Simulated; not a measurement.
**AlGaN$_{2}$: energy along a strain**

AlGaN$_{2}$, P-4m2, a = 3.141 Å, c = 4.424 Å (as given, not relaxed at this level: 0.2 GPa, forces to 0.15 eV/Å). The structure is a Materials Project entry; whether it is the stable form wasn't checked. The program: PBEsol, PAW, 420 eV, Γ-centred 8×8×6 mesh on 4 atoms, Gaussian smearing 0.05 eV; no spin polarisation. Cell vectors (Å): 3.141 0.000 0.000; 0.000 3.141 0.000; 0.000 0.000 4.424. The cell is strained by x per cent times the pattern (1 1 0 0 0 0) in the order xx yy zz yz xz xy (engineering shears), with fractional coordinates held. y is the free energy over the start, V0 = 10.910 Å³/atom.

```
x (%) y (meV/atom)
-2.00             ?
-1.50          7.38
-1.00          3.37
-0.50          0.91
 0.00          0.00
 0.50          0.55
 1.00          2.56
 1.50          5.95
 1.75          8.14
 2.00         10.70
```

**Question.** Fit y = c1 x + c2 x² + c3 x³ to the other rows, get the stiffness along the pattern, and predict the missing energy.

**Answer.** Least squares on the rows shown. y = −0.3498 x + 2.961 x² − 0.05670 x³. The clamped-ion stiffness p·C·p = 2 × 29.61 eV × 160.2 / 10.910 Å³ = 870 GPa (second derivative at the start, which stands under stress). At x = -2.00 the fit asked for gives 13.00 meV/atom. The run gave 13.05 meV/atom, so the fit is 0.05 meV/atom too low, a small miss on the scale of the series.

Cost: 10 runs of about 0.71 core-minutes in all, on Arm Neoverse V2 (shared hosts).